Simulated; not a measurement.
**CuSiO3: the effect of Hubbard term**

CuSiO3:

```xyz
10
Lattice="8.9581 0.0000 0.0000 0.0000 2.8603 0.0000 0.0000 0.0000 4.9182" Properties=species:S:1:pos:R:3 pbc="T T T"
Cu    0.0000    0.0000    2.4591
Cu    4.4791    0.0000    2.4591
Si    2.2395    1.4301    0.6007
Si    6.7186    1.4301    4.3175
O     6.7186    0.0000    0.2694
O     2.2395    0.0000    4.6489
O     0.8712    1.4301    1.4968
O     8.0869    1.4301    3.4214
O     3.6079    1.4301    1.4968
O     5.3503    1.4301    3.4214
```

The cell is a database's computed one.

Alike in all runs:

| Property | Result |
| --- | --- |
| Program | unnamed code |
| Task | projected density of states |
| Functional | PBEsol |
| Potentials or basis | built-in PAW |
| Cutoff | 420 eV (not typed: the program's choice for these potentials) |
| k mesh | 3 × 9 × 6 |
| Occupations | fermi-dirac, width 0.05 eV |
| Spin | no spin polarisation |
| Hubbard projectors | ortho-atomic (the default) |
| Double counting | fll (the default) |

One run gave: pressure -2.3 GPa; largest force 0.37 eV/Å. Which Hubbard term did it use?
A. Cu d U = 6 eV
B. Cu d U = 2 eV
C. Cu d U = 1 eV
D. Cu d U = 3 eV
E. Cu d U = 5 eV

E.

```tsv
Hubbard term	pressure (GPa)	largest force (eV/Å)
none	-3.2	0.60
Cu d U = 1 eV	-3.0	0.55
Cu d U = 2 eV	-2.9	0.51
Cu d U = 3 eV	-2.7	0.46
Cu d U = 4 eV	-2.5	0.42
Cu d U = 5 eV	-2.3	0.37
Cu d U = 6 eV	-2.1	0.32
Cu d U = 8 eV	-1.6	0.31
```

Caveats: the run has no spin polarisation; the PAW data sets come from PBE, with cores solved anew for the run's functional, which leaves a small shift of forces and pressure; the density of states is complete only up to the lowest level of the last band computed; U without spin polarisation on a metal has little footing (some runs); semilocal functionals often make such compounds metallic where correlation or magnetic order opens a gap, which also shifts bond lengths (some runs).

Cost: 8 timed runs behind this (inputs of 10 atoms) took 5.8 to 7.3 s of wall time each (median 7 s), on 4 threads of AMD EPYC 9R45 (Zen 5). Launch command: `dft run input.yaml --threads 4 --pin off --max-ram 11264MiB --backend cpu --events-out ev --progress --plain --runs-dir out`. The hosts were shared, so the times are rough. The program was a development build.
